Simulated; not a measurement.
Cd2SeS:

```
Cd Se S
1.0
     4.29765    0.00000    0.00000
    -2.14883    3.72188    0.00000
     0.00000    0.00000    7.00787
Cd Se S
2 1 1
Direct
  0.33333 0.66667 0.00964
  0.00000 0.00000 0.49023
  0.33333 0.66667 0.62575
  0.00000 0.00000 0.12238
```

The cell comes from a database or a generator and needn't be the stable form of this composition.

* Program: an electronic-structure code
* Task: single point
* Functional: PBEsol
* Potentials or basis: built-in PAW
* Cutoff: 420 eV (not typed: the program's choice for these potentials)
* k mesh: 7 × 7 × 4
* Occupations: fermi-dirac, width 0.05 eV
* Spin: no spin polarisation

On this cell: pressure -3.0 GPa; largest force 0.031 eV/Å; band gap on the k mesh 0.56 eV, direct.

The same run follows on a disturbed copy (atoms moved at random, drawn with an rms of 0.05 Å):

```
Cd Se S
1.0
     4.29765    0.00000    0.00000
    -2.14883    3.72188    0.00000
     0.00000    0.00000    7.00787
Cd Se S
2 1 1
Direct
  0.32589 0.66516 0.01239
  0.99756 0.00265 0.49591
  0.34341 0.66338 0.62425
  0.00780 0.99510 0.12121
```

Problem. What changes?

Solution. The energy moves by +7.2 meV/atom; pressure -2.8 GPa; largest force 0.409 eV/Å; band gap on the k mesh 0.57 eV, direct.

Forces on the atoms (eV/Å):
```
Cd   0.282 -0.078 -0.056
Cd   0.304 -0.080 -0.262
Se  -0.303  0.072  0.159
S   -0.283  0.086  0.159
```

Stress tensor (GPa, compression positive):
```
-2.53  0.14 -0.52
 0.14 -2.47  0.14
-0.52  0.14 -3.40
```

Caveats: odd divisions of the mesh miss points on the zone boundary, where band edges often lie, so the gap on the mesh can be too wide; the PAW data sets come from PBE, with cores solved anew for the run's functional, which leaves a small shift of forces and pressure.

Time and hardware: of two timed runs behind this (PBEsol single point; inputs of 4 atoms), the shorter took 6.2 s of wall time and the longer 21 s, on one thread of Intel Xeon at 2.3 GHz. Launch command: `dft run input.yaml --threads 1 --pin off --max-ram 3584MiB --backend cpu --events-out ev --progress --plain --runs-dir out`. The hosts were shared with other jobs. The program was a development build.
